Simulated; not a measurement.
## Ca₂AsI (R-3m) under strain

Ca₂AsI (started from an entry of an open crystallographic database), relaxed with r2SCAN in a plane-wave code. It is trigonal, R-3m (No. 166); conventional cell a = 4.383 Å, c = 22.372 Å, 31.02 Å³ an atom. Around Ca lie 3 As at 2.91 Å and 3 I at 3.41 Å; around As lie 6 Ca at 2.91 Å; around I lie 6 Ca at 3.41 Å.

The axes x, y and z are those of this cell:
```xyz
4
Lattice="2.1917 1.2654 7.4574 -2.1917 1.2654 7.4574 0.0000 -2.5308 7.4574" Properties=species:S:1:pos:R:3 pbc="T T T"
Ca    0.0000    0.0000    5.1711
Ca    0.0000    0.0000   17.2010
As    0.0000    0.0000   11.1860
I     0.0000    0.0000    0.0000
```

Unstrained: PBE gives an indirect gap of 1.544 eV, from Γ to F; the least direct gap is 1.845 eV at F. r2SCAN gives an indirect gap of 1.882 eV, from Γ to F; the least direct gap is 2.192 eV at F. The HSE06 gap is indirect, 2.248 eV (Γ to F), below the direct gap of 2.618 eV at F. Meshes: PBE 8×8×8, r2SCAN 8×8×8, HSE06 6×6×6. Strains are changes of length per length. After each strain the atoms were relaxed again with r2SCAN in this cell and within any symmetry left, so distortions that break it or need a larger cell weren't tested; points keep the names that they have in the unstrained zone. The values are computed, spin-unpolarised, and not measurements.

Changes of the least gap in eV (an overlap counts as a negative gap):
```tsv
strain	volume change (%)	space group	PBE	r2SCAN	HSE06	energy rise, r2SCAN (meV/atom)
uniaxial +2.95 % along z	+2.9	R-3m	+0.044	+0.043	+0.042	4.4
isotropic -2.68 % on every length	-7.8	R-3m	-0.262	-0.270	-0.286	23.1
biaxial +1.64 % in x and y, z held	+3.3	R-3m	+0.106	+0.111	+0.118	4.6
uniaxial -2.0 % along y	-2.0	C2/m	-0.123	-0.129	–	2.8
```

Uniaxial +2.95 % along z, other directions held. HSE06: the gap goes from 2.248 to 2.290 eV (+0.042 eV); with r2SCAN the top three valence levels at Γ, grouped 2+1 from the top over 568 meV, become 2+1 over 705 meV. Stress change with r2SCAN, compression positive: xx -0.45, yy -0.45, zz -1.49 GPa.

Isotropic -2.68 % on every length. HSE06: the gap goes from 2.248 to 1.962 eV (-0.286 eV); with r2SCAN the top three valence levels at Γ, grouped 2+1 from the top over 568 meV, become 2+1 over 647 meV. Stress change with r2SCAN, compression positive: xx +3.47, yy +3.47, zz +2.91 GPa. For HSE06, dE_g/d ln V = 3.5 eV over this step.

Biaxial +1.64 % in x and y, z held. HSE06: the gap goes from 2.248 to 2.366 eV (+0.118 eV); with r2SCAN the top three valence levels at Γ, grouped 2+1 from the top over 568 meV, become 2+1 over 442 meV. Stress change with r2SCAN, compression positive: xx -1.40, yy -1.40, zz -0.52 GPa.

Uniaxial -2.0 % along y, other directions held. r2SCAN: the gap goes from 1.882 to 1.753 eV (-0.129 eV); with r2SCAN the top three valence levels at Γ, grouped 2+1 from the top over 568 meV, become 1+1+1 over 701 meV. Stress change with r2SCAN, compression positive: xx +0.42, yy +1.50, zz +0.38, yz -0.07 GPa.

No spin-orbit coupling is included; it can move band edges with weight on the heavy atoms by tenths of an eV.

The splittings at Γ are without spin-orbit coupling, which is tenths of an eV in such compounds, regroups them and changes the shifts of the gap.

Wall-clock times with 4 atoms in the input: PBE single point (5 runs), 4.5 to 10 s each; r2SCAN single point (5 runs), 11 to 24 s each; HSE06 single point (4 runs), 3.9 to 4.9 min each. They ran on 4 threads of Arm Neoverse V1. Launch command: `dft run input.yaml --threads 4 --pin off --max-ram 4608MiB --backend cpu --events-out ev --progress --plain --runs-dir out`. The times give a sense of scale, and aren't a controlled comparison. The hosts were shared with other jobs. The program was a development build.
